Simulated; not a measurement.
**MnPt3: dependence on the set of potentials**

Method: DFT r2SCAN, scalar-relativistic, plane waves. The atoms stay where they are, in a cell that isn't relaxed at these levels; pressure is positive in compression. Site moments are spin moments in atom-centred spheres that scale with the neighbour distance. Spin–orbit coupling is left out, which matters for the gaps of heavy elements.

```cif
data_structure
_symmetry_space_group_name_H-M 'P 1'
_symmetry_Int_Tables_number 1
_cell_length_a 3.8970
_cell_length_b 3.8970
_cell_length_c 3.8970
_cell_angle_alpha 90.000
_cell_angle_beta 90.000
_cell_angle_gamma 90.000
_cell_volume 59.18
loop_
_atom_site_label
_atom_site_type_symbol
_atom_site_fract_x
_atom_site_fract_y
_atom_site_fract_z
_atom_site_occupancy
Mn1 Mn 0.00000 0.00000 0.00000 1
Pt1 Pt 0.00000 0.50000 0.50000 1
Pt2 Pt 0.50000 0.00000 0.50000 1
Pt3 Pt 0.50000 0.50000 0.00000 1
```

```
Γ-centred k-mesh                                : 12×12×12
occupation rule                                 : Gaussian smearing, 0.1 eV
list of starting moments (μB, in atom order)    : 4.45 0.27 0.27 0.27
check for lower electronic states after the SCF : asked for but not made
```

| set of potentials | cutoff (eV) | gap on mesh (eV) | P (GPa) | site moments (μB) |
| --- | --- | --- | --- | --- |
| PAW (default set) | 500 | metal | 2.1 | Mn +4.04, Pt +0.19 (×3) |
| PAW (harder set) | 730 | metal | 2.3 | Mn +4.04, Pt +0.20 (×3) |
| norm-conserving potentials | 1306 | metal | 2.3 | Mn +4.03, Pt +0.22 (×3) |

Time and hardware: 3 timed runs behind this (r2SCAN single point; inputs of 4 atoms) needed 2 to 9.1 min of wall time each, on one thread of Arm Neoverse V2 or Intel Xeon at 2.5 GHz (Skylake/Cascade Lake). Launch command: `dft run input.yaml --threads 1 --pin off --max-ram 2560MiB --backend cpu --events-out ev --progress --plain --runs-dir out`. The hosts were shared, so the times are rough. The program was a development build.
